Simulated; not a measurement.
# SiO2: a faulty run and its cure

Intended: SiO2, PBE, plane waves and PAW. The input:

```yaml
crystal:
  lattice:
    - [-2.37405, 2.37405, 3.744]
    - [2.37405, -2.37405, 3.744]
    - [2.37405, 2.37405, -3.744]
  atoms:
    - { symbol: Si, position: [0.0, 0.0, 0.0] }
    - { symbol: Si, position: [0.75, 0.25, 0.5] }
    - { symbol: O, position: [0.99838, 0.625, 0.87338] }
    - { symbol: O, position: [0.375, 0.24838, 0.37338] }
    - { symbol: O, position: [0.75162, 0.125, 0.12662] }
    - { symbol: O, position: [0.875, 0.00162, 0.62662] }
basis:
  ecutwfc: 420
kpoints:
  mp_grid: { grid: [8, 8, 8] }
hamiltonian:
  xc: pbe
  hubbard: { sites: [{ species: Fe, l: d, u_eff: 4.0 }] }
scf:
  occupations: { method: gaussian, width: 0.02 }
output:
  forces: true
  stress: true
  eigenvalues: true
```

Command:

```bash
dft run input.yaml --threads 1 --pin off --max-ram 2560MiB --backend cpu --events-out ev --progress --plain --runs-dir out
```

Output, shortened:

```text
Error: inconsistent input (hamiltonian.hubbard.sites[].species, crystal.atoms): hamiltonian.hubbard: Fe is not a species of this cell
```

Question: What is the cause?
A. A smearing that washes the moments out
B. A cutoff meant in rydberg typed as eV
C. Plain mixing at a large step in a long cell
D. A Hubbard U on a species that isn't in the cell
E. A key that the program doesn't know

Answer: D. The entry names no atom of the cell. The cure is the entry removed.

Mended input, as a difference:

```diff
 hamiltonian:
-  hubbard: { sites: [{ species: Fe, l: d, u_eff: 4.0 }] }
```

Result of the mended run: a gap on the mesh of 6.04 eV, a largest force of 0.131 eV/Å.

The mended run took 15 s on 1 thread of Arm Neoverse V2, with other jobs on the host, peak memory 0.35 GiB.

This form isn't the usual stable structure of the compound.